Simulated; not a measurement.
Geometry optimisation: input, command and trajectory.

```yaml
crystal:
  lattice:
    - [3.14233597, 0.0, 0.0]
    - [0.0, 3.14233597, 0.0]
    - [0.0, 0.0, 3.14233597]
  atoms:
    - { symbol: Zn, position: [0.5, 0.5, 0.5] }
    - { symbol: Ag, position: [0.0, 0.0, 0.0] }
basis:
  ecutwfc: 420
kpoints:
  mp_grid: { grid: [6, 6, 6] }
hamiltonian:
  xc: pbe
scf:
  occupations: { method: gaussian, width: 0.1 }
  lower_state_search: "off"
output:
  forces: true
  stress: true
  eigenvalues: true
relax:
  adjacent_minimum: "off"
  f_tol: 0.04
  max_steps: 70
  cell: { stress_tol: 0.4 }
```

```bash
dft run input.yaml --threads 1 --pin off --max-ram 2560MiB --backend cpu --events-out ev --progress --plain --runs-dir out
```

All numbers below come from DFT PBE, scalar-relativistic, plane waves, PAW.

Of 4 frames 4 are shown, positions in Å and forces in eV/Å; the SCF threshold varies from step to step. Steps run on the plane waves of an earlier cell, with a Pulay correction in the pressure. The basis is chosen afresh for the last frame, the zero of the energies, and at times for earlier ones too; energy and pressure step there, also at an unchanged geometry.

```xyz
2
Lattice="3.1423 0.0000 0.0000 0.0000 3.1423 0.0000 0.0000 0.0000 3.1423" Properties=species:S:1:pos:R:3:forces:R:3 pbc="T T T" step=1 free_energy_over_end_meV_per_atom=9.63 pressure_GPa=4.53
Zn    1.5712    1.5712    1.5712    0.0000    0.0000    0.0000
Ag    0.0000    0.0000    0.0000    0.0000    0.0000    0.0000
2
Lattice="3.1961 0.0000 0.0000 0.0000 3.1961 0.0000 0.0000 0.0000 3.1961" Properties=species:S:1:pos:R:3:forces:R:3 pbc="T T T" step=2 free_energy_over_end_meV_per_atom=0.52 pressure_GPa=-0.48
Zn    1.5980    1.5980    1.5980    0.0000    0.0000    0.0000
Ag    0.0000    0.0000    0.0000    0.0000    0.0000    0.0000
2
Lattice="3.1907 0.0000 0.0000 0.0000 3.1907 0.0000 0.0000 0.0000 3.1907" Properties=species:S:1:pos:R:3:forces:R:3 pbc="T T T" step=3 free_energy_over_end_meV_per_atom=0.35 pressure_GPa=-0.05
Zn    1.5954    1.5954    1.5954    0.0000    0.0000    0.0000
Ag    0.0000    0.0000    0.0000    0.0000    0.0000    0.0000
2
Lattice="3.1907 0.0000 0.0000 0.0000 3.1907 0.0000 0.0000 0.0000 3.1907" Properties=species:S:1:pos:R:3:forces:R:3 pbc="T T T" step=4 free_energy_over_end_meV_per_atom=0.00 pressure_GPa=-0.06
Zn    1.5954    1.5954    1.5954    0.0000    0.0000    0.0000
Ag    0.0000    0.0000    0.0000    0.0000    0.0000    0.0000
```

It took 4.6 s on 1 thread of Arm Neoverse V1, with other jobs on the host, peak memory 0.29 GiB.

The k mesh is coarse.